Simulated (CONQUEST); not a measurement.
**TiSe2 under changes of volume**

One of the cells (21.671 Å³/atom); the others are scaled copies at fixed shape and fractional positions:

```
CELL_PARAMETERS angstrom
3.53600 0.00000 0.00000
0.00000 6.00400 0.00000
0.00000 0.00000 6.12453
ATOMIC_POSITIONS crystal
Se 0.00000 0.74480 0.33333
Se 0.50000 0.74480 0.83333
Se 0.00000 0.25520 0.66667
Se 0.50000 0.25520 0.16667
Ti 0.00000 0.00000 0.00000
Ti 0.50000 0.00000 0.50000
```

* Program: CONQUEST 1.3
* Functional: PBE
* Potentials or basis: PseudoDojo NC PBE, SZP, grid of 40 × 64 × 64 points
* k mesh: 8 × 5 × 5
* Occupations: fermi-dirac, width 0.05 eV
* Spin: no spin polarisation

| volume (Å³/atom) | energy over the lowest point (meV/atom) | pressure (GPa) | largest force (eV/Å) |
| --- | --- | --- | --- |
| 20.371 | 53.58 | 9.6 | 1.029 |
| 20.804 | 31.29 | 7.0 | 0.784 |
| 21.237 | ? | ? | ? |
| 21.671 | 5.22 | 2.8 | 0.349 |
| 22.104 | 0.29 | 0.9 | 0.148 |
| 22.538 | 0.00 | -0.6 | 0.036 |
| 22.971 | 3.86 | -2.1 | 0.210 |

What does the run at 21.237 Å³/atom give?

Energy over the lowest point 15.35 meV/atom; pressure 4.8 GPa; largest force 0.562 eV/Å.

Worked out: A Birch-Murnaghan fit of order 3 (a polynomial in V^(-2/3)) to the other rows has its minimum at 22.35 Å³/atom with B0 = V·E''(V) = 83 GPa and B' = 4.5 at fixed shape and positions, which overstates the stiffness. It gives 15.39 meV/atom at 21.237 Å³/atom, against the run's 15.35, and -dE/dV = 4.8 GPa, against 4.8.

Energies are extrapolated to zero smearing.

Caveats: the atomic basis is small; this functional lacks dispersion, which binds the layers, so the pressure and a relaxed spacing across them are unreliable; the basis of atomic orbitals isn't converged, which shifts pressures, moduli and gaps; forces of over 1 eV/Å show positions far from the minimum, so gaps and moduli don't describe the material at rest (some runs).

Time and hardware: 7 timed runs behind this (PBE equation of state) needed 82 to 89 s of wall time each (median 84 s), on one thread of Intel Xeon Platinum 8375C (Ice Lake). Launch command: `Conquest`. The hosts were shared with other jobs.
